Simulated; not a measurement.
The cell comes from COD entry 4340967, which wasn't checked; take it as a given geometry.

Input and log of a run on Sb2Os: DFT, PBE, all-electron PAW with datasets made for the crystal, scalar-relativistic.

```yaml
crystal:
  lattice:
    - [5.9381, 0.0, 0.0]
    - [0.0, 6.6961, 0.0]
    - [0.0, 0.0, 3.2044]
  atoms:
    - { symbol: Sb, position: [0.18045, 0.35889, 0.0] }
    - { symbol: Sb, position: [0.81955, 0.64111, 0.0] }
    - { symbol: Sb, position: [0.68045, 0.14111, 0.5] }
    - { symbol: Sb, position: [0.31955, 0.85889, 0.5] }
    - { symbol: Os, position: [0.0, 0.0, 0.0] }
    - { symbol: Os, position: [0.5, 0.5, 0.5] }
kpoints:
  mp_grid: { grid: [5, 4, 9] }
  band_path:
    path:
      - [0.0, 0.0, 0.0]
      - [0.5, 0.0, 0.0]
      - [0.5, 0.5, 0.0]
      - [0.0, 0.5, 0.0]
      - [0.0, 0.0, 0.0]
      - [0.0, 0.0, 0.5]
      - [0.5, 0.0, 0.5]
      - [0.5, 0.5, 0.5]
      - [0.0, 0.5, 0.5]
    npoints: 8
scf:
  occupations: { method: fermi_dirac, width: 0.03 }
hamiltonian:
  xc: pbe
  pseudopotentials: { kind: all_electron, datasets: crystal }
output:
  forces: true
  stress: true
  eigenvalues: true
  efg: { contact_densities: true }
```

Output:

```
hamiltonian.pseudopotentials.datasets: crystal makes datasets for this crystal and solves the spheres of its atoms anew in each pass: cutoff 440.0 eV, the density's 1760.0 eV; for an error of 0.50 meV an atom under PBE, 3.0 meV for the cell; an energy difference from a run of another recipe may be off by several times the error for the cell, under r2SCAN by more, where some 0.1 meV an atom stays at smaller errors; Sb in spheres of 1.254 Å, 15 of its electrons in bands, 8 on its site; Os in spheres of 1.376 Å, 30 of its electrons in bands; only band paths and densities of states list, in semicore columns, the levels of the semicore shells that are solved separately: 4s of Sb, 4p of Sb
Sb, Os: output.efg is read without spin–orbit coupling, which moves field gradients at and beside such atoms by some per cent and up to a factor of two; PAW files take it under magnetization.noncollinear and magnetization.spin_orbit
Engine: dft
Pseudopotentials: kind: all_electron
Pseudopotential: Sb, paw, valence charge 23, recommended cutoff 440 eV (normal), Koelling and Harmon's equation, gaussian nucleus
Pseudopotential: Os, paw, valence charge 30, recommended cutoff 440 eV (normal), Koelling and Harmon's equation, gaussian nucleus
Functional definition: PBE
  parameter kappa = 0.804
  parameter beta = 0.06672455060314922
  exchange = pbe_x(kappa = kappa, mu = beta*pi^2/3)
  correlation = pbe_c(beta = beta)
Crystal: 6 atoms, lattice volume = 127.414 Å³
Basis set: ecut = 440 eV, 2697 PW (Γ), exchange–correlation on 90×96×48 points (8 copies of the dense FFT grid, shifted against one another)
Bands: 72, of which v1, the nominal top of the filled ones, is band 60 counted from 1 (59 counted from 0)
Symmetry: 8 space group operations
Space group: Pnnm (ITA 58), of the structure as read, at distance tolerance 5.0e-5 Å
k-points: 45 of 180
Non-local potential: Sb, projectors of the file, l = 0: 1, l = 1: 1, l = 2: 2
Non-local potential: Os, projectors of the file, l = 0: 2, l = 1: 2, l = 2: 2, l = 3: 3
PAW form: soft (Blöchl's): semilocal exchange-correlation on the pseudo side does not see the compensation charge
PAW one-centre angular grid: Sb, 590 points (default); XC on its mesh's 1833 points in the sphere
PAW one-centre angular grid: Os, 590 points (default); XC on its mesh's 1817 points in the sphere
Initial density: superposition of atomic densities (neutral atoms: chi_scale 0, normalization atom)
Initial wavefunctions: pseudopotential atomic-orbital guess
Functional: x = pbe(κ = 0.804, μ = 0.2195149727645171), c = pbe(β = 0.06672455060314922)
iter 1 solved again at ethr=2.66e-3 eV; its pass at ethr=1.00e-1 eV (dr2=3.19e0 eV) is discarded
SCF iter   1: F=—  HF=-1644325.292961 eV  |F-HF|=—  |Δ(HF+E_count)|=         —  Δρ=5.35e-2  dr2=3.30e0  ethr=2.66e-3  ⟨swp⟩=3.6  Hψ=15825  notcnv=0
preconditioner: auto → Resta (q_TF=auto, 2.701 Å⁻¹)  ε∞=2.8  [insulator: Δε(μ)=0.694 eV  Ē_g=21.383 eV  σ=0.030 eV  W_gap=1.00  n_scr=38 (ndim 8)  ℏωp=28.7 eV  f_vac=0.000  D(μ)=0.00/eV (n_scr^D=0)  ε∞_Penn≈2.8]
SCF iter   2: F=—  HF=-1644324.669532 eV  |F-HF|=—  |Δ(HF+E_count)|=   6.23e-1  Δρ=2.34e-2  dr2=7.85e-1  ethr=2.66e-3  ⟨swp⟩=3.1  Hψ=7081  notcnv=0
SCF iter   3: F=—  HF=-1644324.544162 eV  |F-HF|=—  |Δ(HF+E_count)|=   1.25e-1  Δρ=1.63e-2  dr2=4.72e-1  ethr=6.54e-4  ⟨swp⟩=3.9  Hψ=7658  notcnv=0  defer=1
iter 4 solved again at ethr=1.75e-5 eV; its pass at ethr=3.93e-4 eV (dr2=2.10e-2 eV) is discarded
SCF iter   4: F=—  HF=-1644324.456260 eV  |F-HF|=—  |Δ(HF+E_count)|=   8.79e-2  Δρ=3.39e-3  dr2=2.17e-2  ethr=1.75e-5  ⟨swp⟩=3.5  Hψ=15293  notcnv=0  defer=27
SCF iter   5: F=—  HF=-1644324.457414 eV  |F-HF|=—  |Δ(HF+E_count)|=   1.15e-3  Δρ=1.69e-3  dr2=3.80e-3  ethr=1.75e-5  ⟨swp⟩=3.4  Hψ=6360  notcnv=0  defer=24
SCF iter   6: F=—  HF=-1644324.458361 eV  |F-HF|=—  |Δ(HF+E_count)|=   9.47e-4  Δρ=3.43e-4  dr2=2.58e-4  ethr=3.17e-6  ⟨swp⟩=3.4  Hψ=7140  notcnv=0  defer=4
SCF iter   7: F=—  HF=-1644324.458331 eV  |F-HF|=—  |Δ(HF+E_count)|=   2.91e-5  Δρ=9.60e-5  dr2=1.47e-5  ethr=2.15e-7  ⟨swp⟩=3.3  Hψ=7324  notcnv=0  defer=4
SCF iter   8: F=—  HF=-1644324.458355 eV  |F-HF|=—  |Δ(HF+E_count)|=   2.31e-5  Δρ=3.56e-5  dr2=1.71e-6  ethr=1.22e-8  ⟨swp⟩=3.2  Hψ=8037  notcnv=0  defer=3
SCF iter   9: F=-1644324.458356 eV  HF=-1644324.458356 eV  |F-HF|=5.82e-9  |Δ(HF+E_count)|=   9.67e-7  Δρ=7.54e-6  dr2=9.94e-8  ethr=1.43e-9  ⟨swp⟩=3.3  Hψ=6828  notcnv=0  defer=5
SCF 1 converged in 9 iterations: F = -1644324.458356 eV  dr2 = 9.94e-8
  Residual-converged pass: ⟨swp⟩=4.2  Hψ=9417  notcnv=0  max |occ|·‖R‖ = 6.5e-6 eV (tolerance 6.7e-6 eV)  dr2=9.57e-8  dr2_onsite=8.40e-8  max |Δocc| = 4.4e-11
  greatest PAW one-centre occupation: 1.003 electrons in one spin orbital (limit 2), on the Os atom at site 5 (counted from 0), in its partial waves of l = 0
NSCF: frozen V_eff on 65 k-points
SCF converged after 9 iterations
Free energy (F): -1644324.458356 eV
Harris-Foulkes:  -1644324.458356 eV  (|F-HF|=5.82e-9)
Internal energy: -1644324.458352 eV  (E = F + TS)
E sigma→0 (E₀):  -1644324.458354 eV
Entropy (-TS):   -0.000004 eV (-0.001 meV/atom)
Past the cutoff: the bands carry plane waves up to 1.75 times it, of which those up to 1.5 times it add -0.000371 eV an atom, each by itself; the spheres take 0.000427 eV an atom off the energy for waves past 1.75 times it
By the cutoff:   a pressure is off by up to 0.008 GPa (1.2 times the spheres' own share and the shells' term, over an atom's volume, and 0.004 GPa: a bound that held against runs at twice the plane waves)
Past the cutoffs: a stress includes 0.0006 GPa for waves and charges beyond them, in addition to the slope of what the spheres take
In the spheres:  the bands' charges fall short by 7.3e-6 e at most (sound up to 1e-3), those of shells solved beside the bands by 1.8e-8 e (sound up to 5e-4)
Fermi energy:    19.182637 eV
--- Per-component energies (eV) ---
  The terms above E_closure are by the made datasets' own strengths, without shells solved beside the bands.
--- Forces (eV/Å), atoms counted from 1 ---
  atom   1  Sb    -0.06782269    -0.12277494     0.00000000
  atom   2  Sb     0.06782269     0.12277494     0.00000000
  atom   3  Sb    -0.06782269     0.12277494     0.00000000
  atom   4  Sb     0.06782269    -0.12277494     0.00000000
  atom   5  Os     0.00000000    -0.00000000     0.00000000
  atom   6  Os     0.00000000     0.00000000     0.00000000
  max |Σ_I F_I| component: 2.78e-17 eV/Å
--- Stress (GPa, compression-positive) ---
        6.102848       0.000000       0.000000
        0.000000       4.971630       0.000000
        0.000000       0.000000       5.172420
  P = ⅓ Tr σ = 5.4156 GPa (54.156 kbar)
  It holds what live shells' own plane waves past their cutoff add
--- PAW observables at the nuclei: V_zz in 10²¹ V/m², potentials from the cell's mean, atoms counted from 1 ---
  atom   1  Sb V_zz =   -22.876015   η = 0.6476   by run symmetry: allowed
            electrostatic potential = -8416.722352 V   contact ρ = 1349951.010451 e/Å³
  atom   2  Sb V_zz =   -22.876015   η = 0.6476   by run symmetry: allowed
            electrostatic potential = -8416.722352 V   contact ρ = 1349951.010451 e/Å³
  atom   3  Sb V_zz =   -22.876015   η = 0.6476   by run symmetry: allowed
            electrostatic potential = -8416.722352 V   contact ρ = 1349951.010451 e/Å³
  atom   4  Sb V_zz =   -22.876015   η = 0.6476   by run symmetry: allowed
            electrostatic potential = -8416.722352 V   contact ρ = 1349951.010451 e/Å³
  atom   5  Os V_zz =   +33.015071   η = 0.6292   by run symmetry: allowed
            electrostatic potential = -15457.381925 V   contact ρ = 10305916.978999 e/Å³
  atom   6  Os V_zz =   +33.015071   η = 0.6292   by run symmetry: allowed
            electrostatic potential = -15457.381925 V   contact ρ = 10305916.978999 e/Å³
--- Band table (eV; the first three rows and the last of 45) ---
  k-point 0: bands = ["-66.2825", "-66.2823", "-26.9528", "-26.9528", "-26.9502", "-26.9502", "-26.8458", "-26.8458", "-26.8288", "-26.8288", "-26.8187", "-26.8186", "-26.8097", "-26.8097", "-26.8007", "-26.8007", "-25.8351", "-25.8346", "-25.8306", "-25.8299", "-25.6152", "-25.6144", "-9.8151", "-9.8083", "-9.7282", "-9.7266", "-9.7101", "-9.6950", "-9.6720", "-9.6647", "-9.6546", "-9.6529", "-9.6383", "-9.6315", "-9.6286", "-9.6259", "-9.6175", "-9.6155", "-9.5921", "-9.5738", "-9.5520", "-9.5388", "6.3580", "8.5548", "9.6038", "10.0380", "12.5252", "13.5501", "14.6852", "15.5845", "15.7576", "16.2266", "16.4785", "17.1396", "17.3230", "17.3703", "17.8858", "18.5710", "18.6033", "18.6118", "21.2371", "21.5391", "22.5019", "23.0146", "23.4739"]
  k-point 1: bands = ["-66.2821", "-66.2820", "-26.9531", "-26.9531", "-26.9501", "-26.9501", "-26.8458", "-26.8457", "-26.8290", "-26.8290", "-26.8187", "-26.8186", "-26.8096", "-26.8096", "-26.8007", "-26.8007", "-25.8420", "-25.8414", "-25.8339", "-25.8335", "-25.6141", "-25.6135", "-9.8040", "-9.7976", "-9.7152", "-9.7138", "-9.7124", "-9.7009", "-9.6740", "-9.6598", "-9.6586", "-9.6487", "-9.6377", "-9.6345", "-9.6308", "-9.6302", "-9.6234", "-9.6183", "-9.5907", "-9.5732", "-9.5512", "-9.5394", "6.5474", "8.7204", "9.7296", "10.1403", "12.7721", "13.7021", "14.9037", "15.3962", "15.8790", "16.0351", "16.3988", "17.1626", "17.4915", "17.4956", "17.8528", "18.2913", "18.4295", "18.5370", "20.2165", "21.5816", "22.1606", "22.5150", "23.3334"]
  k-point 2: bands = ["-66.2812", "-66.2811", "-26.9536", "-26.9536", "-26.9498", "-26.9498", "-26.8456", "-26.8455", "-26.8296", "-26.8296", "-26.8186", "-26.8186", "-26.8096", "-26.8096", "-26.8008", "-26.8008", "-25.8708", "-25.8703", "-25.8311", "-25.8308", "-25.6115", "-25.6110", "-9.7781", "-9.7730", "-9.7271", "-9.7156", "-9.6803", "-9.6775", "-9.6750", "-9.6677", "-9.6455", "-9.6436", "-9.6432", "-9.6380", "-9.6366", "-9.6365", "-9.6352", "-9.6233", "-9.5869", "-9.5725", "-9.5495", "-9.5407", "7.1061", "9.1888", "10.0878", "10.4261", "13.4706", "14.1276", "14.9949", "15.3943", "15.6994", "15.7026", "16.2871", "16.9826", "17.3752", "17.6655", "17.7144", "17.9774", "18.0642", "18.3206", "19.4259", "20.5040", "21.4943", "21.9566", "22.5826"]
  k-point 44: bands = ["-66.2795", "-66.2795", "-26.9548", "-26.9548", "-26.9493", "-26.9493", "-26.8452", "-26.8452", "-26.8309", "-26.8309", "-26.8186", "-26.8186", "-26.8095", "-26.8095", "-26.8009", "-26.8009", "-25.9242", "-25.9242", "-25.8257", "-25.8257", "-25.6064", "-25.6064", "-9.7450", "-9.7450", "-9.7346", "-9.7346", "-9.6983", "-9.6983", "-9.6623", "-9.6623", "-9.6549", "-9.6549", "-9.6298", "-9.6298", "-9.6119", "-9.6119", "-9.5988", "-9.5988", "-9.5737", "-9.5737", "-9.5479", "-9.5479", "9.6623", "9.6623", "11.0352", "11.0352", "13.5639", "13.5639", "14.0534", "14.0534", "15.7515", "15.7515", "16.1944", "16.1944", "17.3470", "17.3470", "17.4660", "17.4660", "18.8790", "18.8790", "20.0997", "20.0997", "21.4657", "21.4657", "22.4910"]
```

Run time: the run behind this (6 atoms in its input) took 93 s on 2 threads (processor not recorded). The program was a development build.
